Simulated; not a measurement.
# Two inputs for CdTeMoO₆

Cell: a refined structure from the COD, taken as it stands.

Space group P-42_1m (No. 113); a = 5.2860, c = 9.0660 Å.

```
site  Wyckoff  site symmetry       x       y       z
  Cd       2b           -4..  0.5000  0.5000  0.5000
  Te       2c           2.mm  0.0000  0.5000  0.2424
  Mo       2c           2.mm  0.5000  0.0000  0.1860
  O7       4e            ..m  0.3197  0.1803  0.0701
 O11       4e            ..m  0.7179  0.2179  0.2872
 O15       4e            ..m  0.1910  0.3090  0.3769
```

One atom of each set is listed.

Reference run. All values are calculated (DFT, PBE, plane waves and PAW, scalar-relativistic, 420 eV cutoff, Γ-centred 4×4×3 k-points, Fermi–Dirac smearing 0.02 eV), not measured.

(1) The input is changed as follows: `scf.convergence.dr2_threshold`: not typed → 1e-11. What happens to V_zz (10²¹ V/m²) and η?

Results:

(1) 

| site | V_zz reference | η reference | V_zz changed | η changed |
| --- | --- | --- | --- | --- |
| Cd | 2.23 | 0.00 | 2.23 | 0.00 |
| Te | -49.1 | 0.68 | -49.1 | 0.68 |
| Mo | -9.34 | 0.71 | -9.34 | 0.71 |
| O7 | -1.27 | 0.45 | -1.27 | 0.45 |
| O11 | 6.48 | 0.61 | 6.48 | 0.61 |
| O15 | 9.83 | 0.45 | 9.83 | 0.45 |

All printed values agree. SCF iterations: 9 and 15.

On the reference run: The calculated pressure of 6 GPa (PBE) comes partly from the unrelaxed atoms: it is 2.9 GPa once they are relaxed in the same cell. The largest force is 1.2 eV/Å, so the atoms aren't at the calculated equilibrium and relaxing them would move these values. Without spin–orbit coupling the gradients at and beside Te can be off by some per cent, at some sites by more.

Time and hardware: 3 timed runs behind this (inputs of 18 atoms) took 46 s to 2 min of wall time each, on one thread of Arm Neoverse V1. Launch command: `dft run input.yaml --threads 1 --pin off --max-ram 3072MiB --backend cpu --events-out ev --progress --plain --runs-dir out`. The hosts were shared, so the times are rough. The program was a development build.
